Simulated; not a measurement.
LaSi3Ir:

```xyz
5
Lattice="-2.1390 2.1390 4.9150 2.1390 -2.1390 4.9150 2.1390 2.1390 -4.9150" Properties=species:S:1:pos:R:3 pbc="T T T"
Ir    0.0000    0.0000    6.4416
La    0.0000    0.0000    0.0000
Si    0.0000    0.0000    4.0421
Si    2.1390    0.0000    2.5705
Si    0.0000    2.1390    2.5705
```

Base run:

| Item | Value |
| --- | --- |
| Program | unnamed code |
| Functional | PBE |
| Potentials or basis | built-in PAW |
| Cutoff | 420 eV (not typed: the program's choice for these potentials) |
| k mesh | 7 × 7 × 7 |
| Occupations | fermi-dirac, width 0.05 eV |
| Spin | spin-orbit coupling, no magnetisation |

Its results: band gap on the k mesh none (metal or under the smearing width); pressure 2.3 GPa; largest force 0.428 eV/Å.

The run is repeated on the same cell with these changes: functional from PBE to LDA. What comes out?

Band gap on the k mesh none (metal or under the smearing width); pressure -4.1 GPa; largest force 0.295 eV/Å.

LDA binds more tightly than PBE, so the same cell stands under less pressure.

Caveats: the PAW data sets come from PBE, with cores solved anew for the run's functional, which leaves a small shift of forces and pressure (some runs).

Wall-clock times with 5 atoms in the input: LDA band structure with spin-orbit coupling, 59 s; PBE band structure with spin-orbit coupling, 60 s. They ran on 2 threads of Intel Xeon 6975P-C (Granite Rapids). Each time covers all that its run computed. The hosts were shared, so the times are rough. The program was a development build.
